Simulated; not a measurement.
Something may be wrong with this calculation of MnGa4.

input.yaml

```yaml
crystal:
  lattice:
    - [-2.77186439, 2.77186439, 2.77186439]
    - [2.77186439, -2.77186439, 2.77186439]
    - [2.77186439, 2.77186439, -2.77186439]
  atoms:
    - { symbol: Ga, position: [0.5, 0.5, 0.5] }
    - { symbol: Ga, position: [0.5, 0.0, 0.0] }
    - { symbol: Ga, position: [0.0, 0.5, 0.0] }
    - { symbol: Ga, position: [0.0, 0.0, 0.5] }
    - { symbol: Mn, position: [0.0, 0.0, 0.0], spin: 4.0 }
hamiltonian:
  xc: pbesol
  pseudopotentials: { kind: nc }
magnetization:
  spin_polarized: true
  spin_orbit: true
kpoints:
  mp_grid: { grid: [7, 7, 7] }
scf:
  occupations: { method: fermi_dirac, width: 0.05 }
  max_iter: 100
output:
  forces: true
  stress: true
  eigenvalues: true
relax:
  f_tol: 0.01
  max_steps: 40
  cell: { stress_tol: 0.05 }
```

Potentials or basis: as the typed override names.

Command:

```sh
$ dft run input.yaml --threads 2 --pin off --max-ram 5632MiB --backend cpu --events-out ev --progress --plain --runs-dir out
```

Output:

```text
Error: 2 input errors — fix all and re-run
  1. inconsistent input (magnetization.spin_orbit, magnetization.noncollinear): true requires noncollinear: true — spin–orbit coupling acts on 2-spinor wavefunctions; set both flags
  2. inconsistent input (magnetization.spin_orbit, hamiltonian.pseudopotentials.kind): true requires a fully-relativistic hamiltonian.pseudopotentials.kind (nc_fr or paw_fr), or kind: all_electron without datasets and paw, which then solves Dirac's equation on LAPW. paw_fr resolves this project's PAW files (source: dft) by j as it reads them
```

**Question.** What happened, and what is wrong with the input?

**Answer.** The input was rejected before any iteration. The input holds a flaw that was put in on purpose: spin-orbit coupling on scalar files (magnetization = spin_polarized True, spin_orbit True; hamiltonian.pseudopotentials = kind nc).

A sound run on the same cell differs in these lines of the main input:
```diff
@@ -14 +14 @@
-  pseudopotentials: { kind: nc }
+  pseudopotentials: { kind: paw }
@@ -17 +16,0 @@
-  spin_orbit: true
@@ -22 +20,0 @@
-  max_iter: 100
```
